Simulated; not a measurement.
## Energy landscape near a Li2O structure

All numbers below come from DFT PBE, scalar-relativistic, plane waves, PAW.

Plane waves to 420 eV, a k mesh through Γ of 8×8×8 on the computed 3-atom cell and Gaussian smearing (0.02 eV); no spin polarisation.

Reference cell:

```
Li O
1.0
     0.00000    2.30950    2.30950
     2.30950    0.00000    2.30950
     2.30950    2.30950    0.00000
Li O
2 1
Direct
  0.25000 0.25000 0.25000
  0.75000 0.75000 0.75000
  0.00000 0.00000 0.00000
```

Each variant moves atoms of this cell by the vectors given, if any (Å), and then applies a symmetric strain (tensor components, Cartesian axes). The reference cell isn't relaxed at this level. Energies are per atom at zero smearing, counted from the reference cell. Pressure is positive in compression.

1. no strain; moves: Li2 (-0.002, -0.036, -0.082)
2. strain (xx yy zz yz xz xy, %) 4.07 4.07 4.07 0.00 0.00 0.00
3. no strain; moves: Li1 (0.000, 0.000, 0.150)
4. strain (xx yy zz yz xz xy, %) -2.35 -2.35 -2.35 0.00 0.00 0.00
5. strain (xx yy zz yz xz xy, %) 0.51 1.10 -0.69 0.00 0.04 0.00; moves: Li1 (0.000, -0.134, 0.000); Li2 (0.000, 0.029, 0.000); O3 (0.000, 0.105, 0.000)
6. strain (xx yy zz yz xz xy, %) -1.87 -1.87 -1.87 0.00 0.00 0.00
7. strain (xx yy zz yz xz xy, %) -3.59 -3.59 -3.59 0.00 0.00 0.00
8. strain (xx yy zz yz xz xy, %) -1.13 -1.13 -1.13 0.00 0.00 0.00
9. strain (xx yy zz yz xz xy, %) -0.94 -0.94 -6.94 0.00 0.00 0.00
10. strain (xx yy zz yz xz xy, %) -0.43 -0.43 -0.43 0.00 0.00 0.00
11. strain (xx yy zz yz xz xy, %) 2.52 2.64 1.01 -2.00 -0.91 -1.06; moves: Li1 (0.005, 0.044, 0.037); Li2 (-0.010, -0.005, -0.069); O3 (0.004, -0.039, 0.032)
12. strain (xx yy zz yz xz xy, %) -2.96 -2.41 -2.41 -4.00 -2.30 2.30; moves: Li1 (0.125, 0.035, -0.035); Li2 (-0.050, 0.007, -0.007); O3 (-0.075, -0.042, 0.042)

The reference cell has pressure 0.37 GPa, largest force 0.000 eV/Å and gap 4.99 eV.

```
variant  ΔE (meV/atom) P (GPa) largest force (eV/Å) gap on mesh (eV) space group
      1            6.4     0.61                  0.43              4.91           P1
      2           25.2    -7.32                  0.00              4.44        Fm-3m
      3              ?        ?                     ?                 ?            ?
      4           12.4     7.00                  0.00              5.13        Fm-3m
      5           35.9     1.35                  0.92              4.81           C2
      6              ?        ?                     ?                 ?            ?
      7              ?        ?                     ?                 ?            ?
      8            3.1     3.30                  0.00              5.06        Fm-3m
      9           31.6     9.04                  0.00              4.92       I4/mmm
     10            0.6     1.43                  0.00              5.02        Fm-3m
     11           20.9    -3.64                  0.44              4.66           P1
     12              ?        ?                     ?                 ?            ?
```

**Question.** Give the withheld rows.

**Answer.**
| variant | ΔE (meV/atom) | P (GPa) | largest force (eV/Å) | gap on mesh (eV) | space group |
| --- | --- | --- | --- | --- | --- |
| 3 | 17.8 | 1.04 | 0.71 | 4.86 | Imm2 |
| 6 | 8.0 | 5.48 | 0.00 | 5.10 | Fm-3m |
| 7 | 28.7 | 11.31 | 0.00 | 5.20 | Fm-3m |
| 12 | 74.0 | 9.42 | 1.19 | 4.77 | Cm |

Cost: 13 timed runs behind this (PBE single point; inputs of 3 atoms) took 0.83 to 6.9 s of wall time each (median 1 s), on one thread (processor not recorded). The program was a development build.
